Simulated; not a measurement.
# YIn3 (Pm-3m)

Level of theory: DFT PBE, scalar-relativistic, plane waves, PAW.

Cutoff 420 eV; k points 10×10×10 on the computed 4-atom cell (Γ-centred); Gaussian smearing, width 0.10 eV; no spin polarisation.

The structure is relaxed at this level of theory with its symmetry kept. Whether it is the stable form of this composition wasn't checked.

The structure is cubic, space group Pm-3m (No. 221). The conventional cell has a = 4.652 Å, b = 4.652 Å, c = 4.652 Å, α = 90.00°, β = 90.00°, γ = 90.00°. Around Y (site symmetry m-3m) lie 12 In at 3.29 Å. Around In (site symmetry 4/mmm) lie 4 Y at 3.29 Å and 8 In at 3.29 Å.

* Volume per atom: 25.16 Å³
* Formation energy from the elements' standard states (uncorrected): -0.431 eV/atom
* Kohn–Sham band gap: none (metal)
* Density of states at the Fermi level: 2.26 states/eV per cell
* Löwdin character within 0.5 eV of the Fermi level: In 5p 45 %, Y 4d 34 %, In 5s 17 %
* Bader charges (e): Y (1 in the cell) 1.35, In (3 in the cell) -0.45

Cost: 3 timed runs behind this took 7.2 to 35 s of wall time each, on one thread of Intel Xeon Platinum 8488C (Sapphire Rapids), where recorded. For example: PBE single point, 35 s. Some hosts were shared with other jobs. The program was a development build.
